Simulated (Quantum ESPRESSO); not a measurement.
# NbTe2 (P-3m1) in Quantum ESPRESSO: a series of runs, part 2 of 2

Quantum ESPRESSO 7.5. Earlier steps stand in the parts before.

## 4. Relaxation of cell and atoms, PBEsol, target pressure 5 GPa, at which the enthalpy is minimised

Input file pw.in:

```
&CONTROL
  calculation = 'vc-relax'
  prefix = 'pwscf'
  outdir = './tmp'
  pseudo_dir = './pseudo'
  tprnfor = .true.
  tstress = .true.
  disk_io = 'low'
  nstep = 40
  forc_conv_thr = 0.0004
  etot_conv_thr = 1d-05
/
&SYSTEM
  ibrav = 0
  nat = 3
  ntyp = 2
  ecutwfc = 52
  ecutrho = 414
  nbnd = 19
  occupations = 'smearing'
  smearing = 'fd'
  degauss = 0.00367493
/
&ELECTRONS
  conv_thr = 6d-10
  electron_maxstep = 120
  mixing_beta = 0.5
/
&IONS
  ion_dynamics = 'bfgs'
/
&CELL
  cell_dynamics = 'bfgs'
  press = 50
  press_conv_thr = 0.3
/
ATOMIC_SPECIES
Te   127.6000 te_pbesol_v1.uspp.F.UPF
Nb    92.9064 nb_pbesol_v1.uspp.F.UPF
CELL_PARAMETERS angstrom
   3.7204640793    0.0000000000    0.0000000000
  -1.8602320396    3.2220164065    0.0000000000
   0.0000000000    0.0000000000    7.1482664684
ATOMIC_POSITIONS crystal
Te     0.3333333333    0.6666666667    0.2543677700
Te     0.6666666667    0.3333333333    0.7456322300
Nb     0.0000000000    0.0000000000    0.0000000000
K_POINTS automatic
8 8 4 0 0 0
```

Run with:

```
$ OMP_NUM_THREADS=1 mpirun -n 2 pw.x -nk 2 -in pw.in > pw.out
```

It converged, with:

* Free energy: -2325.0261 eV
* Relaxed volume: 23.45 Å³/atom
* Relaxed cell: a = 3.573 Å, b = 3.573 Å, c = 6.365 Å, α = 90.00°, β = 90.00°, γ = 120.00°
* Space group after relaxing (to 0.05 Å): P-3m1 (No. 164)
* Energy change on relaxing (the enthalpy is what falls): +1.2 meV/atom
* Ionic steps: 13
* Pressure after relaxing: 5.0 GPa
* Band gap on the k mesh: none (metal or under the smearing width)

Step by step:
| step | energy change (eV) | largest force (eV/Å) | pressure (GPa) | volume (Å³) |
| --- | --- | --- | --- | --- |
| 1 | 0.0000 | 0.1049 | -3.27 | 85.69 |
| 2 | -0.0368 | 0.4232 | 0.13 | 82.13 |
| 3 | 0.0125 | 1.0110 | 5.13 | 77.23 |
| 4 | 0.0267 | 0.9739 | 6.32 | 75.29 |
| 5 | 0.0264 | 0.7024 | 6.49 | 73.63 |
| 6 | 0.0351 | 0.1924 | 5.74 | 71.97 |
| 7 | 0.0288 | 0.0093 | 5.01 | 71.66 |
| 8 | 0.0184 | 0.1910 | 4.32 | 71.22 |
| 9 | 0.0121 | 0.2865 | 4.04 | 70.63 |
| 10 | 0.0141 | 0.2499 | 4.38 | 70.17 |
| 11 | -0.0029 | 0.0873 | 4.43 | 70.60 |
| 12 | 0.0021 | 0.0054 | 4.92 | 70.41 |
| 13 | 0.0036 | 0.0003 | 5.00 | 70.36 |

Final structure:
```yaml
crystal:
  lattice:
    - [3.57277, 0.00000, 0.00000]
    - [-1.78638, 3.09411, 0.00000]
    - [0.00000, 0.00000, 6.36510]
  atoms:
    - { symbol: Te, position: [0.33333, 0.66667, 0.28717] }
    - { symbol: Te, position: [0.66667, 0.33333, 0.71283] }
    - { symbol: Nb, position: [0.00000, 0.00000, 0.00000] }
```

Levels at points of the mesh, in eV from the Fermi level:
```tsv
k point	band 9	band 10	band 11	band 12	band 13	band 14	band 15	band 16
(0.00, 0.00, 0.00)	-2.32	-0.93	-0.03	-0.03	0.36	1.24	1.24	3.12
(0.00, 0.00, -0.50)	-2.22	-2.22	-0.07	-0.07	0.62	0.62	0.83	4.18
(0.00, -0.50, 0.00)	-3.65	-3.28	-2.52	-1.45	-0.99	1.64	1.77	2.96
(0.00, -0.50, -0.50)	-3.86	-2.96	-1.70	-1.08	-0.36	1.64	2.18	2.61
```

Caveat: the volume moved by over 15 % at a fixed basis, so the end points are rough; this functional lacks dispersion, which binds the layers, so the pressure and a relaxed spacing across them are unreliable.

## 5. Relaxation of cell and atoms, PBEsol, target pressure 10 GPa, at which the enthalpy is minimised

Changes to pw.in since step 4:

```diff
@@ -14,2 +14,3 @@
   ibrav = 0
+  celldm(1) = 8
   nat = 3
@@ -33,3 +34,3 @@
   cell_dynamics = 'bfgs'
-  press = 50
+  press = 100
   press_conv_thr = 0.3
@@ -39,6 +40,6 @@
 Nb    92.9064 nb_pbesol_v1.uspp.F.UPF
-CELL_PARAMETERS angstrom
-   3.7204640793    0.0000000000    0.0000000000
-  -1.8602320396    3.2220164065    0.0000000000
-   0.0000000000    0.0000000000    7.1482664684
+CELL_PARAMETERS alat
+  0.8788322707981   0.0000000000000   0.0000000000000
+ -0.4394161353873   0.7610910721670   0.0000000000000
+  0.0000000000000   0.0000000000000   1.6885332363902
 ATOMIC_POSITIONS crystal
```

Run with:

```
$ OMP_NUM_THREADS=1 mpirun -n 2 pw.x -nk 2 -in pw.in > pw.out
```

The run converged. Its results:

```
Free energy                                            : -2324.8604 eV
Relaxed volume                                         : 22.25 Å³/atom
Relaxed cell                                           : a = 3.514 Å, b = 3.514 Å, c = 6.242 Å, α = 90.00°, β = 90.00°, γ = 120.00°
Space group after relaxing (to 0.05 Å)                 : P-3m1 (No. 164)
Energy change on relaxing (the enthalpy is what falls) : +56.4 meV/atom
Ionic steps                                            : 12
Pressure after relaxing                                : 10.0 GPa
Band gap on the k mesh                                 : none (metal or under the smearing width)
```

Step by step:
```
step  energy change (eV)  largest force (eV/Å)  pressure (GPa)  volume (Å³)
   1              0.0000                0.1049           -3.27        85.69
   2             -0.0200                0.7715            2.49        80.02
   3              0.2275                1.7920           12.18        72.35
   4              0.2096                1.4864           12.22        70.97
   5              0.1835                0.9354           11.40        69.50
   6              0.2209                0.1570           10.50        67.45
   7              0.2190                0.1338            9.71        67.04
   8              0.2118                0.3404            9.32        66.60
   9              0.1942                0.3743            9.34        66.49
  10              0.1571                0.1350            9.24        66.97
  11              0.1739                0.0141           10.16        66.68
  12              0.1692                0.0000           10.00        66.75
```

Final structure:
```yaml
crystal:
  lattice:
    - [3.51417, 0.00000, 0.00000]
    - [-1.75708, 3.04336, 0.00000]
    - [0.00000, 0.00000, 6.24153]
  atoms:
    - { symbol: Te, position: [0.33333, 0.66667, 0.29309] }
    - { symbol: Te, position: [0.66667, 0.33333, 0.70691] }
    - { symbol: Nb, position: [0.00000, 0.00000, 0.00000] }
```

Levels at points of the mesh, in eV from the Fermi level:
```tsv
k point	band 9	band 10	band 11	band 12	band 13	band 14	band 15	band 16	band 17	band 18
(0.00, 0.00, 0.00)	-2.33	-1.10	-0.02	-0.02	0.60	1.40	1.40	3.08	3.08	4.96
(0.00, 0.00, -0.50)	-2.21	-2.21	-0.07	-0.07	0.63	0.63	0.97	4.37	4.37	5.86
(0.00, -0.50, 0.00)	-3.79	-3.38	-2.54	-1.61	-1.08	1.78	1.80	3.17	4.56	5.02
(0.00, -0.50, -0.50)	-4.05	-3.10	-1.88	-0.97	-0.24	1.80	2.35	2.51	3.01	4.11
```

Caveat: the volume moved by over 15 % at a fixed basis, so the end points are rough; this functional lacks dispersion, which binds the layers, so the pressure and a relaxed spacing across them are unreliable. Spin-orbit coupling is left out, which matters for the levels of Te.

## 6. Relaxation of cell and atoms, PBEsol, target pressure 20 GPa, at which the enthalpy is minimised

Changes to pw.in since step 5:

```diff
@@ -14,3 +14,2 @@
   ibrav = 0
-  celldm(1) = 8
   nat = 3
@@ -34,3 +33,3 @@
   cell_dynamics = 'bfgs'
-  press = 100
+  press = 200
   press_conv_thr = 0.3
@@ -40,6 +39,6 @@
 Nb    92.9064 nb_pbesol_v1.uspp.F.UPF
-CELL_PARAMETERS alat
-  0.8788322707981   0.0000000000000   0.0000000000000
- -0.4394161353873   0.7610910721670   0.0000000000000
-  0.0000000000000   0.0000000000000   1.6885332363902
+CELL_PARAMETERS angstrom
+   3.7204640793    0.0000000000    0.0000000000
+  -1.8602320396    3.2220164065    0.0000000000
+   0.0000000000    0.0000000000    7.1482664684
 ATOMIC_POSITIONS crystal
```

Potentials or basis: GBRV 1.5 PBEsol.

Run with:

```
$ OMP_NUM_THREADS=1 mpirun -n 2 pw.x -nk 2 -in pw.in > pw.out
```

pw.out:

```text
This program is part of the open-source Quantum ESPRESSO suite
     for quantum simulation of materials; please cite
[... 6 lines left out ...]
     using ibrav=0 with symmetry is DISCOURAGED, use correct ibrav instead

     K-points division:     npool     =       2
     Subspace diagonalization in iterative solution of the eigenvalue problem:
     a serial algorithm will be used

     G-vector sticks info
     --------------------
     sticks:   dense  smooth     PW     G-vecs:    dense   smooth      PW
     Sum        1417     703    211                82227    29181    4695

     Using Slab Decomposition

     bravais-lattice index     =            0
     lattice parameter (alat)  =       7.0307  a.u.
     unit-cell volume          =     578.2587 (a.u.)^3
     number of atoms/cell      =            3
     number of atomic types    =            2
     number of electrons       =        25.00
[... 616 lines left out ...]

   -41.2524 -17.6360 -17.4780 -17.4007   1.4438   2.7670   6.7545   7.0297
     9.4196  10.5127  11.6216  12.9758  13.7643  15.8761  16.2073  16.4225
    16.6405  17.6957  19.3522

          k = 0.1359 0.2355 0.0000 (  2647 PWs)   bands (ev):
[... 115 lines left out ...]
   -41.2524 -17.6118 -17.4781 -17.4257   1.6302   2.3560   7.1545   7.8742
     9.6497  10.0971  10.6945  11.4025  14.1549  14.9720  16.1052  16.6611
    18.2118  19.2876  20.2536

     the Fermi energy is    13.8003 ev

!    total energy              =    -170.84125111 Ry
     estimated scf accuracy    <          3.3E-12 Ry
     smearing contrib. (-TS)   =      -0.00110702 Ry
     internal energy E=F+TS    =    -170.84014409 Ry

     The total energy is F=E-TS. E is the sum of the following terms:
     one-electron contribution =     -38.67364078 Ry
     hartree contribution      =      32.68041177 Ry
     xc contribution           =     -47.55304861 Ry
     ewald contribution        =    -117.29386648 Ry

     convergence has been achieved in  11 iterations

     Forces acting on atoms (cartesian axes, Ry/au):

     atom    1 type  1   force =    -0.00000000   -0.00000000    0.00003829
     atom    2 type  1   force =     0.00000000    0.00000000   -0.00003829
     atom    3 type  2   force =     0.00000000    0.00000000    0.00000000

     Total force =     0.000054     Total SCF correction =     0.000000

     Computing stress (Cartesian axis) and pressure

          total   stress  (Ry/bohr**3)                   (kbar)     P=      199.86
   0.00135845  -0.00000000   0.00000000          199.83       -0.00        0.00
  -0.00000000   0.00135845   0.00000000           -0.00      199.83        0.00
   0.00000000   0.00000000   0.00135905            0.00        0.00      199.92

=------------------------------------------------------------------------------=
   JOB DONE.
=------------------------------------------------------------------------------=
```

Hardware: 2 MPI ranks of Arm Neoverse V2, shared host.

What came out:

* Free energy: -2324.4136 eV
* Relaxed volume: 20.62 Å³/atom
* Relaxed cell: a = 3.421 Å, b = 3.421 Å, c = 6.105 Å, α = 90.00°, β = 90.00°, γ = 120.00°
* Space group after relaxing (to 0.05 Å): P-3m1 (No. 164)
* Energy change on relaxing (the enthalpy is what falls): +205.3 meV/atom
* Ionic steps: 12
* Pressure after relaxing: 20.0 GPa
* Band gap on the k mesh: none (metal or under the smearing width)

The path:
```csv
step,energy change (eV),largest force (eV/Å),pressure (GPa),volume (Å³)
1,0.0000,0.1049,-3.27,85.69
2,0.1128,1.5530,8.15,75.92
3,0.8587,3.0734,25.62,65.90
4,0.7576,2.3074,24.39,64.49
5,0.7182,1.1554,22.72,62.65
6,0.7474,0.0682,20.57,61.43
7,0.6791,0.2642,19.23,61.74
8,0.6528,0.2899,19.18,61.77
9,0.6099,0.1541,19.35,61.94
10,0.6138,0.0342,19.89,61.89
11,0.6116,0.0030,19.93,61.91
12,0.6158,0.0008,20.02,61.87
```

Final structure:
```
Te Nb
1.0
     3.42084    0.00000    0.00000
    -1.71042    2.96253    0.00000
     0.00000    0.00000    6.10519
Te Nb
2 1
Direct
  0.33333 0.66667 0.29993
  0.66667 0.33333 0.70007
  0.00000 0.00000 0.00000
```

Levels at points of the mesh, in eV from the Fermi level:
```tsv
k point	band 9	band 10	band 11	band 12	band 13	band 14	band 15	band 16	band 17	band 18
(0.00, 0.00, 0.00)	-2.32	-1.39	0.02	0.02	0.91	1.69	1.69	3.08	3.08	5.05
(0.00, 0.00, -0.50)	-2.17	-2.17	-0.05	-0.05	0.70	0.70	1.20	4.69	4.69	6.12
(0.00, -0.50, 0.00)	-4.01	-3.50	-2.57	-1.80	-1.22	1.75	2.08	3.57	4.93	5.05
(0.00, -0.50, -0.50)	-4.38	-3.29	-2.18	-0.82	-0.04	2.08	2.41	2.62	2.84	3.90
```

Caveat: the volume moved by over 15 % at a fixed basis, so the end points are rough; this functional lacks dispersion, which binds the layers, so the pressure and a relaxed spacing across them are unreliable. The run has no spin-orbit coupling, so splittings on Te are missing.

## 7. Relaxation of cell and atoms, PBEsol, target pressure 30 GPa, at which the enthalpy is minimised

Changes to pw.in since step 6:

```diff
@@ -33,3 +33,3 @@
   cell_dynamics = 'bfgs'
-  press = 200
+  press = 300
   press_conv_thr = 0.3
```

Run with:

```
$ OMP_NUM_THREADS=1 mpirun -n 2 pw.x -nk 2 -in pw.in > pw.out
```

Hardware: 2 MPI ranks of Arm Neoverse V2, shared host.

Results (log left out):

| Item | Value |
| --- | --- |
| Free energy | -2323.8813 eV |
| Relaxed volume | 19.48 Å³/atom |
| Relaxed cell | a = 3.347 Å, b = 3.347 Å, c = 6.024 Å, α = 90.00°, β = 90.00°, γ = 120.00° |
| Space group after relaxing (to 0.05 Å) | P-3m1 (No. 164) |
| Energy change on relaxing (the enthalpy is what falls) | +382.6 meV/atom |
| Ionic steps | 11 |
| Pressure after relaxing | 30.0 GPa |
| Band gap on the k mesh | none (metal or under the smearing width) |

The path:
```tsv
step	energy change (eV)	largest force (eV/Å)	pressure (GPa)	volume (Å³)
1	0.0000	0.1049	-3.27	85.69
2	0.3985	2.4627	15.30	71.96
3	1.6019	4.1401	38.57	61.45
4	1.4837	2.8476	37.65	59.40
5	1.3666	0.5290	32.80	57.85
6	1.2532	0.1078	29.90	58.15
7	1.1852	0.3565	29.01	58.33
8	1.1284	0.2160	29.00	58.55
9	1.1451	0.0428	29.90	58.45
10	1.1415	0.0029	29.92	58.46
11	1.1478	0.0008	30.03	58.43
```

Final structure:
```
Te Nb
1.0
     3.34679    0.00000    0.00000
    -1.67339    2.89840    0.00000
     0.00000    0.00000    6.02358
Te Nb
2 1
Direct
  0.33333 0.66667 0.30419
  0.66667 0.33333 0.69581
  0.00000 0.00000 0.00000
```

Levels at points of the mesh, in eV from the Fermi level:
```
             k point  band 9  band 10  band 11  band 12  band 13  band 14  band 15  band 16  band 17  band 18
  (0.00, 0.00, 0.00)   -2.31    -1.66     0.05     0.05     1.10     1.94     1.94     3.11     3.11     5.18
 (0.00, 0.00, -0.50)   -2.14    -2.14    -0.03    -0.03     0.80     0.80     1.38     4.95     4.95     6.33
 (0.00, -0.50, 0.00)   -4.20    -3.59    -2.59    -1.94    -1.34     1.71     2.33     3.92     4.86     5.17
(0.00, -0.50, -0.50)   -4.67    -3.43    -2.44    -0.73     0.12     2.30     2.38     2.68     2.84     3.75
```

Caveat: the volume moved by over 15 % at a fixed basis, so the end points are rough; this functional lacks dispersion, which binds the layers, so the pressure and a relaxed spacing across them are unreliable. The run has no spin-orbit coupling, so splittings on Te are missing.

## 8. Summary

```csv
cell,gap on the mesh (eV),pressure (GPa)
relaxed to 0.3 kbar,none,0.0
relaxed to 2 GPa,none,2.0
relaxed to 5 GPa,none,5.0
relaxed to 10 GPa,none,10.0
relaxed to 20 GPa,none,20.0
relaxed to 30 GPa,none,30.0
```

Alike in all rows: task relaxation of cell and atoms; level PBEsol; potentials or basis GBRV 1.5 PBEsol; no spin polarisation; k mesh 8 × 8 × 4; cutoff (eV) 707; smearing fermi-dirac 0.05 eV.

Caveats: this functional lacks dispersion, which binds the layers, so the pressure and a relaxed spacing across them are unreliable; the volume moved by over 15 % at a fixed basis, so the end points are rough (some runs).

Absolute energies hang on the potentials; compare differences alone.
